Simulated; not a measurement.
YN: relaxation of cell and atoms with PBEsol

The system is YN.

```
CELL_PARAMETERS angstrom
0.00000 2.43850 2.43850
2.43850 0.00000 2.43850
2.43850 2.43850 0.00000
ATOMIC_POSITIONS crystal
Y 0.00000 0.00000 0.00000
N 0.50000 0.50000 0.50000
```

```
Program             : unnamed code
Task                : relaxation of cell and atoms
Functional          : PBEsol
Potentials or basis : built-in PAW
Cutoff              : 420 eV (not typed: the program's choice for these potentials)
k mesh              : 9 × 9 × 9
Occupations         : fermi-dirac, width 0.05 eV
Spin                : no spin polarisation
```

| Property | Result |
| --- | --- |
| Relaxed volume | 14.32 Å³/atom |
| Relaxed cell | a = 3.434 Å, b = 3.434 Å, c = 3.434 Å, α = 60.00°, β = 60.00°, γ = 60.00° |
| Space group after relaxing (to 0.05 Å) | Fm-3m (No. 225) |
| Energy gained by relaxing | 1.2 meV/atom |
| Ionic steps | 5 |
| Pressure after relaxing | 0.0 GPa |
| Band gap on the k mesh | 0.14 eV, indirect (least direct gap 0.53 eV) |

Step by step:
```tsv
step	energy change (eV)	largest force (eV/Å)	volume (Å³)
1	0.0000	0.0000	29.00
2	-0.0031	0.0000	28.65
3	-0.0025	0.0000	28.65
4	-0.0025	0.0000	28.64
5	-0.0025	0.0000	28.64
```

Final structure:
```yaml
crystal:
  lattice:
    - [0.00000, 2.42823, 2.42823]
    - [2.42823, 0.00000, 2.42823]
    - [2.42823, 2.42823, 0.00000]
  atoms:
    - { symbol: Y, position: [0.00000, 0.00000, 0.00000] }
    - { symbol: N, position: [0.50000, 0.50000, 0.50000] }
```

Levels at points of the mesh, in eV from the valence-band top:
| k point | band 4 | band 5 | band 6 | band 7 | band 8 | band 9 | band 10 | band 11 | band 12 |
| --- | --- | --- | --- | --- | --- | --- | --- | --- | --- |
| (0.00, 0.00, 0.00) | -20.23 | -12.89 | 0.00 | 0.00 | 0.00 | 3.13 | 3.13 | 3.13 | 4.27 |

It took 2.9 s on 2 threads of Arm Neoverse V2, with other jobs on the host, peak memory 0.29 GiB.

Caveat: odd divisions of the mesh miss points on the zone boundary, where band edges often lie, so the gap on the mesh can be too wide; the plane-wave basis is chosen anew once the cell has moved, so the energies of steps on either side of that aren't comparable; the pressure holds a Pulay correction of +0.3 GPa for the finite cutoff; the PAW data sets come from PBE, with cores solved anew for the run's functional, which leaves a small shift of forces and pressure. A k mesh can miss the band edges.
